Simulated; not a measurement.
## MoC: strain energy, fitted

MoC, P-6m2, a = 2.892 Å, c = 2.805 Å. The structure is a Materials Project entry; whether it is the stable form wasn't checked. The program: PBEsol, PAW, 420 eV, Γ-centred 18×18×14 mesh on 2 atoms, Gaussian smearing 0.10 eV; no spin polarisation. Series: uniaxial strain along c, with a, b and atoms relaxed; x is the strain in per cent. y is the free energy over the unstrained cell, V0 = 10.157 Å³/atom.

| x (%) | y (meV/atom) |
| --- | --- |
| -4.5 | ? |
| -3.0 | 24.97 |
| -1.5 | 6.03 |
| 0.0 | 0.00 |
| 1.5 | 5.58 |
| 3.0 | 21.62 |
| 4.5 | 47.29 |

Task: Fit y = c2 x² + c3 x³ to the other rows, turn c2 into a modulus, and predict the missing energy.

Result: Least squares on the rows shown. y = 2.5950 x² − 0.058372 x³. In eV per unit strain² c2 is 25.95; this is Young's modulus along the axis (E = ½ Y V0 ε²): 2 × 25.95 × 160.2 / (10.157) = 819 GPa. At x = -4.5 the fit asked for gives 57.87 meV/atom. The run gave 58.01 meV/atom, so the fit is 0.14 meV/atom too low, within twice the rms miss on the fitted rows (0.08 meV/atom).

Wall-clock times with 2 atoms in the input, where recorded: PBEsol single point, 6.6 s; PBEsol cell relaxation (6 runs), 1.7 to 1.8 min each. They ran on one thread (processor not recorded). This isn't a like-for-like benchmark. The program was a development build.
